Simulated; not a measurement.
TaAl3:

```xyz
4
Lattice="-1.9206 1.9206 4.2701 1.9206 -1.9206 4.2701 1.9206 1.9206 -4.2701" Properties=species:S:1:pos:R:3 pbc="T T T"
Ta    0.0000    0.0000    4.2701
Al    1.9206    0.0000    2.1351
Al    0.0000    1.9206    2.1351
Al    0.0000    0.0000    0.0000
```

Base run:

* Program: an electronic-structure code
* Functional: r2SCAN
* Potentials or basis: built-in PAW
* Cutoff: 500 eV (not typed: the program's choice for these potentials)
* k mesh: 10 × 10 × 10
* Occupations: gaussian, width 0.05 eV
* Spin: no spin polarisation

Its results: band gap on the k mesh none (metal or under the smearing width); pressure -1.0 GPa.

Question: The run is repeated on the same cell with these changes: functional from r2SCAN to PBEsol; cutoff from 500 eV (not typed: the program's choice for these potentials) to 420 eV (not typed: the program's choice for these potentials); occupations from gaussian, width 0.05 eV to gaussian, width 0.02 eV. What comes out?

Answer: Band gap on the k mesh none (metal or under the smearing width); pressure -1.5 GPa.

Caveats: the PAW data sets come from PBE, with cores solved anew for the run's functional, which leaves a small shift of forces and pressure.

Of two timed runs behind this (inputs of 4 atoms), the shorter needed 2.4 s of wall time and the longer 7.8 s, on 2 threads of Arm Neoverse V2. Of these: PBEsol single point, 2.4 s. The hosts were shared with other jobs. The program was a development build.
